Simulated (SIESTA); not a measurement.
**AgI under changes of volume**

One of the cells (33.902 Å³/atom); the others are scaled copies at fixed shape and fractional positions:

```
CELL_PARAMETERS angstrom
0.00000 3.23650 3.23650
3.23650 0.00000 3.23650
3.23650 3.23650 0.00000
ATOMIC_POSITIONS crystal
I 0.75000 0.75000 0.75000
Ag 0.00000 0.00000 0.00000
```

Measurements of this composition are mostly on another form, of space group No. 229.

- Program: SIESTA 5.4.2
- Functional: LDA
- Potentials or basis: PseudoDojo 0.4 standard (LDA files)
- Basis: DZP (energy shift 0.003 Ry; two zetas on semicore shells)
- Grid cutoff: 800 Ry
- Energy shift: 0.003 Ry
- k mesh: 7 × 7 × 7
- Occupations: fermi-dirac, width 0.05 eV
- Spin: no spin polarisation

```tsv
volume (Å³/atom)	energy over the lowest point (meV/atom)	pressure (GPa)	gap on the mesh (eV)
31.868	1.82	0.9	1.50
32.546	0.00	0.0	1.48
33.224	1.87	-0.8	1.46
33.902	?	?	?
34.580	14.93	-2.2	1.43
35.258	25.38	-2.7	1.42
35.936	37.99	-3.2	1.40
```

Problem. What does the run at 33.902 Å³/atom give?

Solution. Energy over the lowest point 6.98 meV/atom; pressure -1.6 GPa; gap on the mesh 1.45 eV.

Worked out: A Birch-Murnaghan fit of order 3 (a polynomial in V^(-2/3)) to the other rows has its minimum at 32.53 Å³/atom with B0 = V·E''(V) = 42 GPa and B' = 5.3. It gives 6.98 meV/atom at 33.902 Å³/atom, against the run's 6.98, and -dE/dV = -1.6 GPa, against -1.6. A straight line through the other rows of the gap, of slope -0.803 eV per unit of ln V (its deformation potential), gives 1.45 eV, against the run's 1.45.

Energies are extrapolated to zero smearing.

Caveats: short orbitals over semicore shells can move pressures by several GPa; spin-orbit coupling is left out, which moves the levels of the heavy elements; an odd mesh through Γ misses points on the zone boundary, where band edges often lie; the basis of atomic orbitals isn't converged, which shifts pressures, moduli and gaps.

Timing: 7 timed runs behind this (LDA single point; inputs of 2 atoms) took 20 to 25 s of wall time each (median 22 s), on one thread of Arm Neoverse V1. Launch command of the longest: `siesta AgI.fdf > AgI.out 2>&1`. The hosts were shared with other jobs, which can slow a run.
